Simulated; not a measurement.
A (001) slab of InGaAs2 (P-4m2 (No. 115)), 8 planes, outer planes As (top) and In (bottom), with 8 atoms (In2Ga2As4) in a surface cell of A = 17.174 Å², as cut from the bulk:

```yaml
crystal:
  lattice:
    - [4.14412, 0.00000, 0.00000]
    - [0.00000, 4.14412, 0.00000]
    - [0.00000, 0.00000, 25.21563]
  atoms:
    - { symbol: In, position: [0.00000, 0.00000, 0.29743] }
    - { symbol: As, position: [0.50000, 0.00000, 0.36058] }
    - { symbol: Ga, position: [0.50000, 0.50000, 0.41450] }
    - { symbol: As, position: [0.00000, 0.50000, 0.46843] }
    - { symbol: In, position: [0.00000, 0.00000, 0.53157] }
    - { symbol: As, position: [0.50000, 0.00000, 0.59472] }
    - { symbol: Ga, position: [0.50000, 0.50000, 0.64865] }
    - { symbol: As, position: [0.00000, 0.50000, 0.70257] }
```

The calculation used DFT PBEsol, scalar-relativistic, plane waves, PAW. Cutoff 420 eV; k points 8×8×1 on the computed 8-atom cell (Γ-centred); Gaussian smearing, width 0.10 eV; no spin polarisation. A dipole correction removes the field between periodic images along c.

Against the same 8 atoms in the bulk, the slab as cut lies 3.216 eV higher and the relaxed slab 3.178 eV higher.

Q: Work out the surface energy before and after relaxation.

A: The slab has two faces, so γ = (E_slab − N·E_bulk)/(2A), the mean of both. As cut: 3.216/(2 × 17.174) = 0.0936 eV/Å², and 1 eV/Å² = 16.02 J/m², so γ = 1.50 J/m². Relaxed: 3.178/(2 × 17.174) = 0.0925 eV/Å² = 1.48 J/m². Relaxation recovers 1.2 % of the cost of cutting.

Q: What is the ideal work of this cut, per area?

A: Griffith's ideal work is 2γ: 3.00 J/m² if the new faces stay rigid, 2.96 J/m² if they relax. Other cuts parallel to this plane can cost less. One thickness was run, 8 planes, so γ can still shift with it.

Wall time of the runs, where recorded: PBEsol single point (2 runs, 4 to 8 atoms), 12 to 92 s each; PBEsol cell relaxation (4 atoms), 3.7 min; PBEsol relaxation (8 atoms), 4.7 min. They ran on one thread of various Arm Neoverse and Intel Xeon processors. Launch command: `dft run input.yaml --threads 1 --pin off --max-ram 2560MiB --backend cpu --events-out ev --progress --plain --runs-dir out`. This isn't a like-for-like benchmark. The hosts were shared, so the times are rough. The program was a development build.
